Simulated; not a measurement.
**YS under pressure**

Computed with DFT r2SCAN, scalar-relativistic, plane waves, PAW. Settings: 500 eV cutoff, 14×14×14 k-mesh, Gaussian smearing of 0.10 eV, no spin polarisation.

Starting point, cell and atoms relaxed:

```yaml
crystal:
  lattice:
    - [0.00000, 2.76310, 2.76310]
    - [2.76310, 0.00000, 2.76310]
    - [2.76310, 2.76310, 0.00000]
  atoms:
    - { symbol: Y, position: [0.50000, 0.50000, 0.50000] }
    - { symbol: S, position: [0.00000, 0.00000, 0.00000] }
```

Cell and atoms are relaxed at each pressure within the symmetry of the start, at zero temperature, so transitions that lower the symmetry aren't seen. The k-mesh given is that at zero pressure and may differ at others. a, b and c are the lengths of the cell vectors above.

A cell with an odd number of electrons and no spin polarisation is a metal by construction and may be lower with spin.

```tsv
P (GPa)	V (Å³/atom)	V/V0	a (Å)	b (Å)	c (Å)
-1	21.30	1.010	3.920	3.920	3.920
0	21.10	1.000	3.908	3.908	3.908
1	20.89	0.990	3.895	3.895	3.895
4	20.31	0.963	3.859	3.859	3.859
12	19.13	0.907	3.782	3.782	3.782
25	17.74	0.841	3.688	3.688	3.688
50	15.97	0.757	3.562	3.562	3.562
90	14.22	0.674	3.426	3.426	3.426
```

Problem. What bulk modulus and pressure derivative fit these points?

Solution. A third-order Birch–Murnaghan fit gives B0 = 101 GPa and B0' = 4.1.

Run times: 8 of the runs behind this (inputs of 2 atoms) needed 12 to 38 s of wall time each (median 21 s), on one thread of Arm Neoverse V1 or Arm Neoverse V2. Among them: r2SCAN cell relaxation, 38 s. Launch command: `dft run input.yaml --threads 1 --pin off --max-ram 2560MiB --backend cpu --events-out ev --progress --plain --runs-dir out`. The hosts were shared with other jobs. The program was a development build.
